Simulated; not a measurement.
**Computed properties of TlFeS$_{2}$**

```
Tl Fe S
1.0
    -1.84784    1.84784    6.25339
     1.84784   -1.84784    6.25339
     1.84784    1.84784   -6.25339
Tl Fe S
1 1 2
Direct
  0.00000 0.00000 0.00000
  0.75000 0.25000 0.50000
  0.66524 0.66524 0.00000
  0.33476 0.33476 0.00000
```

Atoms are numbered in the order listed.

Structure from Materials Project entry mp-12776 (possibly hypothetical), not relaxed further.

Spin polarisation is left out, and whether a magnetic state lies lower isn't shown here.

Spin–orbit coupling is left out, though it moves levels of the heavy atoms by tenths of an eV or more.

Levels of theory: DFT, PBE, all-electron LAPW, scalar-relativistic; DFT, PBE, PAW with the program's default frozen-core files, scalar-relativistic.

For LAPW: a Γ-centred 14×14×14 k mesh, Fermi–Dirac smearing of 0.05 eV, basis error target 1 meV/atom, no spin polarisation. PAW takes a cutoff of 420 eV at this cell. The runs share mesh, smearing and spin set-up. Values come from LAPW unless marked.

```json
{
 "Pressure at this cell": "-0.24 GPa",
 "Löwdin charges (with 0.25 e of the cell spilling out of the atomic basis, so their sizes and signs hang on that basis)": "Tl1 0.08, Fe2 0.61, S3 -0.22 e",
 "Bader charges (from the PAW run)": "Tl1 +0.56, Fe2 +0.72, S3 -0.64 e",
 "Band gap": "none: with an odd electron count and no spin polarisation the bands can't all be full, a metal in this set-up (spin order or a larger cell could open a gap)",
 "Largest force": "0.016 eV/Å on S4",
 "Volume per atom": "21.35 Å³"
}
```

Density of states at the Fermi level (0.2 eV bin): what does the calculation give?

3.31 states/eV per cell.

Give the computed value. Stress xx, yy, zz (compression positive).

-0.34, -0.34, -0.03 GPa.

Cost: of two timed runs behind this (inputs of 4 atoms), the shorter needed 95 s of wall time and the longer 13 min, on one thread (processor not recorded). The program was a development build.
